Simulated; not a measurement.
# Deforming CuI

```
CELL_PARAMETERS angstrom
4.31000 0.00000 0.00000
-2.15500 3.73257 0.00000
0.00000 0.00000 7.09000
ATOMIC_POSITIONS crystal
Cu 0.33333 0.66667 0.00000
Cu 0.66667 0.33333 0.50000
I 0.33333 0.66667 0.38500
I 0.66667 0.33333 0.88500
```

Atom numbers follow the list: Cu1, Cu2, I3, I4.

The cell is COD entry 9008867, as deposited and not checked against the literature; nothing was relaxed.

Spin–orbit coupling is left out, though it moves levels of the heavy atoms by tenths of an eV or more.

The calculation used an electronic-structure code, DFT, PBE, all-electron LAPW, scalar-relativistic.

Sampling and basis: a Γ-centred 11×11×6 k mesh, Fermi–Dirac smearing of 0.03 eV, basis error target 1 meV/atom, no spin polarisation.

The unchanged cell is at -0.40 GPa.

x, y and z are the Cartesian axes of the cell as listed; fractional coordinates follow a strain, and an engineering shear is twice the off-diagonal strain component.

Q: One change gave: energy change +2 meV/atom; stress change (xx, yy, zz, yz, xz, xy) 0.05, 0.04, 0.02, 0.31, 0.31, 0.54 GPa, compression positive; change of the force on I4 (-0.125, -0.044, -0.007) eV/Å; gap on the k mesh 1.10 → 1.08 eV. Which change was it?
A. equal xy, yz and zx engineering shear strains of -3 %
B. equal xy, yz and zx engineering shear strains of +1 %
C. equal xy, yz and zx engineering shear strains of -2 %
D. equal xy, yz and zx engineering shear strains of -1 %

A: C. For equal xy, yz and zx engineering shear strains of -3 %: energy change +5 meV/atom; stress change (xx, yy, zz, yz, xz, xy) 0.11, 0.09, 0.06, 0.47, 0.47, 0.81 GPa, compression positive; change of the force on I4 (-0.196, -0.072, -0.015) eV/Å; gap on the k mesh 1.10 → 1.07 eV. For equal xy, yz and zx engineering shear strains of -1 %: energy change under 1 meV/atom; stress change (xx, yy, zz, yz, xz, xy) 0.01, 0.01, 0.01, 0.15, 0.15, 0.27 GPa, compression positive; change of the force on I4 (-0.060, -0.020, -0.002) eV/Å; gap on the k mesh 1.10 → 1.09 eV. For equal xy, yz and zx engineering shear strains of +1 %: energy change under 1 meV/atom; stress change (xx, yy, zz, yz, xz, xy) 0.01, 0.01, 0.01, -0.15, -0.15, -0.26 GPa, compression positive; change of the force on I4 (0.055, 0.017, -0.002) eV/Å; gap on the k mesh 1.10 → 1.09 eV.

Timing: 5 timed runs behind this (inputs of 4 atoms) took 6.3 to 25 min of wall time each (median 17 min), on one thread of Arm Neoverse V1 or Intel Xeon Platinum 8375C (Ice Lake), where recorded. Launch command of the longest: `dft run input.yaml --threads 1 --pin off --max-ram 4096MiB --backend cpu --events-out ev --progress --plain --runs-dir out`. Some hosts were shared, and the program was a development build.
